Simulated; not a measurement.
## SrMn2As2

Computed with an electronic-structure code (plane waves, PAW, 420 eV cutoff): PBE, scalar-relativistic, collinear spin, 8×8×4 k-mesh, Gaussian smearing of 0.05 eV. The datasets are the program's generated set soft_2.

```yaml
crystal:
  lattice:
    - [4.22427, 0.00000, 0.00000]
    - [-2.11213, 3.65832, 0.00000]
    - [0.00000, 0.00000, 7.27210]
  atoms:
    - { symbol: As, position: [0.66667, 0.33333, 0.72415] }
    - { symbol: As, position: [0.33333, 0.66667, 0.27585] }
    - { symbol: Mn, position: [0.66667, 0.33333, 0.38883] }
    - { symbol: Mn, position: [0.33333, 0.66667, 0.61117] }
    - { symbol: Sr, position: [0.00000, 0.00000, 0.00000] }
```

The chain of runs began from a structure of the Materials Project database, expanded in volume; all values here are this work's own. Such entries can be computed or ordered models and not known phases.

Magnetic state: antiferromagnetic, site spin moments Mn 3.55, -3.55 μB.

Cell and atoms are those of this level's equilibrium.

The cell has space group P-3m1 (read at 0.01 Å). In it the stress is 0.03, 0.03, -0.02, 0.00, 0.00, 0.00 GPa and the largest force component 0.006 eV/Å. Each change below starts from this cell, without further relaxation. Stress is in GPa, positive in compression, in the order xx, yy, zz, yz, xz, xy; energies are counted from the cell above and are free energies with the smearing's entropy, which match forces and stress in a metal.

Question: One atom was moved along a Cartesian axis, and these forces appeared. Which atom, and about how far?
| atom | Fx (eV/Å) | Fy | Fz |
| --- | --- | --- | --- |
| As1 | 0.000 | 0.590 | 0.051 |
| As2 | 0.000 | 0.078 | 0.015 |
| Mn3 | 0.000 | 0.030 | -0.002 |
| Mn4 | 0.000 | -0.712 | -0.069 |
| Sr5 | 0.000 | 0.014 | 0.005 |

Answer: Atom 4 (Mn) is moved by 0.12 Å along y; the energy changes by 40.4 meV per cell.

Question: What happens when atom 4 (Mn) is moved by 0.02 Å along y?

Answer: The energy changes by 1.0 meV per cell, and the force on it along the shift is -0.103 eV/Å (−F/u = 5.14 eV/Å²). Stress: -0.08, 0.16, -0.01, 0.05, 0.00, 0.00.
```tsv
atom	Fx (eV/Å)	Fy	Fz
As1	0.000	0.085	-0.004
As2	0.000	0.014	0.005
Mn3	0.000	0.002	0.006
Mn4	0.000	-0.103	-0.008
Sr5	0.000	0.002	0.000
```

Question: What stress follows from an engineering strain of -2 % in xy, atoms carried along?

Answer: 0.06, 0.04, 0.00, -0.01, -0.29, 0.82 GPa; the energy changes by 5.7 meV per cell.
```tsv
atom	Fx (eV/Å)	Fy	Fz
As1	-0.048	-0.002	-0.004
As2	0.048	0.002	0.004
Mn3	-0.083	-0.003	0.009
Mn4	0.083	0.003	-0.009
Sr5	0.000	0.000	0.000
```
The change of the stress over the strain gives a clamped-atom stiffness of about 41 GPa for this component.
In a harmonic crystal the energy would rise by V(½Cε² − σ₀ε), with σ₀ the stress of the unstrained cell, = 5.7 meV, which matches.

Question: A single strain component, atoms carried along, gave the stress -0.19, -0.97, -0.17, -0.13, 0.00, 0.00. Which component, and about how large?

Answer: An engineering strain of 1 % in yy; the energy changes by 3.3 meV per cell.

Question: All atoms and the cell are disturbed at random:
```
CELL_PARAMETERS angstrom
4.25637 0.00405 -0.02080
-2.12468 3.69061 -0.01267
-0.03580 -0.04585 7.21427
ATOMIC_POSITIONS crystal
As 0.68346 0.36767 0.70040
As 0.34139 0.64591 0.28563
Mn 0.64915 0.33290 0.39108
Mn 0.34685 0.66736 0.60871
Sr 0.97915 0.98615 0.01418
```
Give the energy change, the stress and the forces.

Answer: 419.4 meV per cell; stress 0.60, -1.54, 6.82, 0.05, 0.95, -1.42 GPa. Spin moments: Mn 3.19, -3.32 μB.
| atom | Fx (eV/Å) | Fy | Fz |
| --- | --- | --- | --- |
| As1 | 0.355 | -0.608 | 2.291 |
| As2 | -0.982 | 0.447 | -0.885 |
| Mn3 | 0.845 | -0.424 | -1.441 |
| Mn4 | -0.427 | 0.482 | 0.481 |
| Sr5 | 0.210 | 0.103 | -0.446 |

Question: All atoms and the cell are disturbed at random:
```
CELL_PARAMETERS angstrom
4.20849 -0.02788 0.01680
-2.12840 3.65487 0.00589
0.02892 0.02841 7.23351
ATOMIC_POSITIONS crystal
As 0.65767 0.33201 0.71684
As 0.33612 0.67137 0.28211
Mn 0.66811 0.33147 0.39102
Mn 0.33680 0.66823 0.60535
Sr 0.00129 0.99692 0.00468
```
Give the energy change, the stress and the forces.

Answer: 68.6 meV per cell; stress 0.18, 0.35, 3.55, -0.25, -0.42, 0.51 GPa. Spin moments: Mn 3.36, -3.36 μB.
```tsv
atom	Fx (eV/Å)	Fy	Fz
As1	0.222	0.020	0.619
As2	0.105	-0.139	-0.726
Mn3	-0.137	0.099	-0.376
Mn4	-0.130	-0.029	0.658
Sr5	-0.061	0.049	-0.174
```

The run wasn't fully tested for a lower electronic state. Site moments are of spin, integrated over atomic spheres.

The response to moving Mn shows where the stiffness of the Mn–As layer lies. For a shift along y, most of the recoil falls on As1, whose bonds to that Mn run largely in the plane and are stretched or compressed. As2 sits directly below it along z, so its bond is mainly bent and passes on little force. The weak response of Sr fits its largely ionic role between the layers.

The Mn moments fit high-spin Mn(II), a half-filled d shell reduced by covalent mixing with As 4p. They fall in both random distortions, and the smallest, 3.19 μB, belongs to the Mn whose vertical As contact is compressed most. This suggests that shorter Mn–As bonds strengthen the mixing and weaken the local spin polarisation.

The in-plane lattice constant is somewhat shorter than experiment, unusual for PBE, and probably reflects Mn 3d states that are too delocalised and bond too strongly. With only one spin arrangement computed, neither the magnetic ground state nor the exchange couplings follow.

Time and hardware: 7 timed runs behind this (inputs of 5 atoms) needed 21 to 85 s of wall time each (median 54 s), on 4 threads of Arm Neoverse V2. Launch command: `dft run input.yaml --threads 4 --pin off --max-ram 7168MiB --backend cpu --events-out ev --progress --plain --runs-dir out`. The hosts were shared, so the times are rough. The program was a development build.
